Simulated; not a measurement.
## Response of Na₂S to small distortions

```
Na S
1.0
     0.00000    3.26300    3.26300
     3.26300    0.00000    3.26300
     3.26300    3.26300    0.00000
Na S
2 1
Direct
  0.25000 0.25000 0.25000
  0.75000 0.75000 0.75000
  0.00000 0.00000 0.00000
```

Atoms are numbered in the order listed.

The cell is COD entry 1011374, as deposited and not checked against the literature; nothing was relaxed.

Level of theory: DFT, PBEsol, all-electron LAPW, scalar-relativistic.

The runs use a Γ-centred 8×8×8 k mesh, Fermi–Dirac smearing of 0.02 eV, basis error target 1 meV/atom, no spin polarisation.

The unchanged cell is at -0.32 GPa.

Semilocal functionals give too small gaps.

x, y and z are the Cartesian axes of the cell as listed; fractional coordinates follow a strain, and an engineering shear is twice the off-diagonal strain component.

With equal xy, yz and zx engineering shear strains of -2 %: energy change +2 meV/atom; stress change (xx, yy, zz, yz, xz, xy) 0.04, 0.04, 0.04, 0.43, 0.43, 0.43 GPa, compression positive; change of the force on Na1 (0.031, 0.031, 0.031) eV/Å; gap on the k mesh 2.39 → 2.35 eV.

With equal xy, yz and zx engineering shear strains of -1 %: energy change under 1 meV/atom; stress change (xx, yy, zz, yz, xz, xy) 0.01, 0.01, 0.01, 0.21, 0.21, 0.21 GPa, compression positive; change of the force on Na1 (0.014, 0.014, 0.014) eV/Å; gap on the k mesh 2.39 → 2.37 eV.

With this change (equal xy, yz and zx engineering shear strains of +1 %), what becomes of the energy and stress and forces and gap?

Energy change under 1 meV/atom; stress change (xx, yy, zz, yz, xz, xy) 0.01, 0.01, 0.01, -0.19, -0.19, -0.19 GPa, compression positive; change of the force on Na1 (-0.012, -0.012, -0.012) eV/Å; gap on the k mesh 2.39 → 2.38 eV.

With this change (equal xy, yz and zx engineering shear strains of +2 %), what becomes of the energy and stress and forces and gap?

Energy change +2 meV/atom; stress change (xx, yy, zz, yz, xz, xy) 0.04, 0.04, 0.04, -0.38, -0.38, -0.38 GPa, compression positive; change of the force on Na2 (0.021, 0.021, 0.021) eV/Å; gap on the k mesh 2.39 → 2.37 eV.

Time and hardware: 5 timed runs behind this (inputs of 3 atoms) needed 6.4 to 13 s of wall time each (median 11 s), on one thread of Arm Neoverse V2 or Intel Xeon 6975P-C (Granite Rapids). Launch command: `dft run input.yaml --threads 1 --pin off --max-ram 4096MiB --backend cpu --events-out ev --progress --plain --runs-dir out`. The hosts were shared with other jobs. The program was a development build.
